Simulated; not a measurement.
Here is a calculation.

input.yaml

```yaml
crystal:
  lattice:
    - [-1.374, 1.9575, 4.119]
    - [1.374, -1.9575, 4.119]
    - [1.374, 1.9575, -4.119]
  atoms:
    - { symbol: Pt, position: [0.353, 0.353, 0.0] }
    - { symbol: Pt, position: [0.647, 0.647, 0.0] }
    - { symbol: Mo, position: [0.0, 0.0, 0.0] }
hamiltonian:
  xc: pbesol
  pseudopotentials: { kind: paw_fr }
magnetization:
  noncollinear: true
  spin_orbit: true
kpoints:
  mp_grid: { grid: [12, 12, 12] }
  band_path:
    path:
      - [[0.0, 0.0, 0.0], [-0.2778182554, 0.2778182554, 0.2778182554], [-0.4713557733, 0.4713557733, 0.0842807376], [-0.5, 0.5, 0.0], [-0.75, 0.25, 0.25], [-0.5, 0.0, 0.5], [-0.7221817446, -0.2778182554, 0.7221817446], [-0.5, -0.5, 0.5], [0.0, 0.0, 0.0], [-0.3064624821, 0.3064624821, -0.3064624821], [-0.5, 0.0, 0.0], [-0.75, 0.25, 0.25]]
      - [[-0.5286442267, 0.5286442267, -0.0842807376], [-0.3064624821, 0.3064624821, -0.3064624821]]
      - [[-0.6935375179, -0.3064624821, 0.3064624821], [-0.5, -0.5, 0.5]]
    npoints: 14
scf:
  occupations: { method: fermi_dirac, width: 0.05 }
  n_extra_bands: 7
output:
  forces: true
  stress: true
  eigenvalues: true
  fatbands: false
  write_density: true
  write_potential: true
  elf: true
  volumetric_format: npy
```

Potentials or basis: built-in PAW.

Run with:

```sh
$ dft run input.yaml --threads 2 --pin off --max-ram 5632MiB --backend cpu --events-out ev --progress --plain --runs-dir out
```

Question: Predict the band gap on the k mesh.

Answer: None (metal or under the smearing width).

Question: Predict the pressure.

Answer: 11.0 GPa.

Stress tensor (GPa, compression positive):
```
 2.09  0.00  0.00
 0.00  4.76  0.00
 0.00  0.00 26.30
```

Caveat: the PAW data sets come from PBE, with cores solved anew for the run's functional, which leaves a small shift of forces and pressure; forces of over 1 eV/Å show positions far from the minimum, so gaps and moduli don't describe the material at rest.

Time and hardware: the PBEsol band structure with spin-orbit coupling behind this (3 atoms in its input) needed 2.9 min on 2 threads of Arm Neoverse V1, with a peak memory of 1.3 GiB. The host was shared, so the time is rough. The program was a development build.
